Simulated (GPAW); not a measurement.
Input of a GPAW 26.7.0 run:

run.py

```python
from ase import Atoms
from ase.calculators.mixing import SumCalculator
from ase.filters import FrechetCellFilter
from ase.io import write
from ase.optimize import FIRE
from dftd3.ase import DFTD3
from gpaw import GPAW, PW

atoms = Atoms(['Al'],
              cell=[[-0.02045521, 1.97065405, 2.04383284],
                    [2.00265691, 0.00996627, 2.01341136],
                    [2.05929448, 1.99687013, -0.04667129]],
              scaled_positions=[[0.0, 0.0, 0.0]],
              pbc=True)

calc = GPAW(mode=PW(600),
            xc='PBE',
            kpts={'size': (8, 8, 8), 'gamma': True},
            occupations={'name': 'fermi-dirac', 'width': 0.05},
            nbands=7,
            convergence={'density': 1e-05, 'energy': 1e-05},
            maxiter=150,
            txt='gpaw.txt')
atoms.calc = SumCalculator([calc, DFTD3(method='pbe', damping='d3zero')])
opt = FIRE(FrechetCellFilter(atoms), trajectory='relax.traj', logfile='-')
done = opt.run(fmax=0.05, steps=40)
calc.write('gs.gpw')
write('result.traj', atoms)
print('Converged:', done)
print('Cell:', atoms.cell.cellpar().round(4))
print('Volume:', round(atoms.get_volume(), 4))
print(atoms.get_scaled_positions().round(5))
```

Potentials or basis: GPAW PAW data sets (gpaw-data 1.2.1), pw.

The run is started by

```console
$ OMP_NUM_THREADS=1 python run.py
```

Question: Estimate the space group after relaxing (to 0.05 Å).

Answer: R-3m (No. 166).

Question: Estimate the relaxed volume.

Answer: 16.22 Å³/atom.

Stress tensor (GPa, compression positive):
```
-0.31  0.03  0.21
 0.03  0.17 -0.09
 0.21 -0.09 -0.37
```

Caveat: the real-space grid changes only in steps as the cell moves; pairwise dispersion overbinds metals, which lowers pressure and volume.

The PBE+D3 cell relaxation behind this needed 88 s of wall time on one thread of Intel Xeon 6975P-C (Granite Rapids). The host was shared with other jobs.
